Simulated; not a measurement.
Crystal: TlI.

```xyz
4
Lattice="2.2850 -6.4600 0.0000 2.2850 6.4600 0.0000 0.0000 0.0000 5.2400" Properties=species:S:1:pos:R:3 pbc="T T T"
Tl    2.2850    1.3954    3.9300
Tl    2.2850   -1.3954    1.3100
I     2.2850    4.7416    3.9300
I     2.2850   -4.7416    1.3100
```

```yaml
Program: an electronic-structure code
Task: single point
Functional: PBE
Potentials_or_basis: built-in PAW
Cutoff: "420 eV (not typed: the program's choice for these potentials)"
k_mesh: 6 × 6 × 5
Occupations: fermi-dirac, width 0.05 eV
Spin: no spin polarisation
```

On this cell: pressure 1.3 GPa; largest force 0.024 eV/Å; band gap on the k mesh 2.00 eV, direct.

The same run follows on a disturbed copy (atoms moved at random, drawn with an rms of 0.05 Å):

```xyz
4
Lattice="2.2850 -6.4600 0.0000 2.2850 6.4600 0.0000 0.0000 0.0000 5.2400" Properties=species:S:1:pos:R:3 pbc="T T T"
Tl    2.2402    1.4057    3.9749
Tl    2.2137   -1.4334    1.3438
I     2.3052    4.7144    3.9773
I     2.2825   -4.7933    1.3419
```

**Question.** What changes?

**Answer.** The energy moves by +1.3 meV/atom; pressure 1.4 GPa; largest force 0.075 eV/Å; band gap on the k mesh 2.01 eV, direct.

Forces in eV/Å, atoms in the order of the input:
```
Tl   0.036 -0.038 -0.014
Tl   0.067  0.001  0.014
I   -0.073 -0.003 -0.016
I   -0.030  0.041  0.016
```

Stress tensor (GPa, compression positive):
```
1.40 0.02 0.01
0.02 1.25 0.00
0.01 0.00 1.40
```

Caveats: odd divisions of the mesh miss points on the zone boundary, where band edges often lie, so the gap on the mesh can be too wide; spin-orbit coupling is left out, which as a rule narrows the gap of such compounds by several tenths of an eV.

A k mesh can miss the band edges.

Cost: of two timed runs behind this (PBE single point; inputs of 4 atoms), the shorter took 6.2 s of wall time and the longer 16 s, on 2 threads of Arm Neoverse V2. Launch command: `dft run input.yaml --threads 2 --pin off --max-ram 5120MiB --backend cpu --events-out ev --progress --plain --runs-dir out`. The hosts were shared, so the times are rough. The program was a development build.
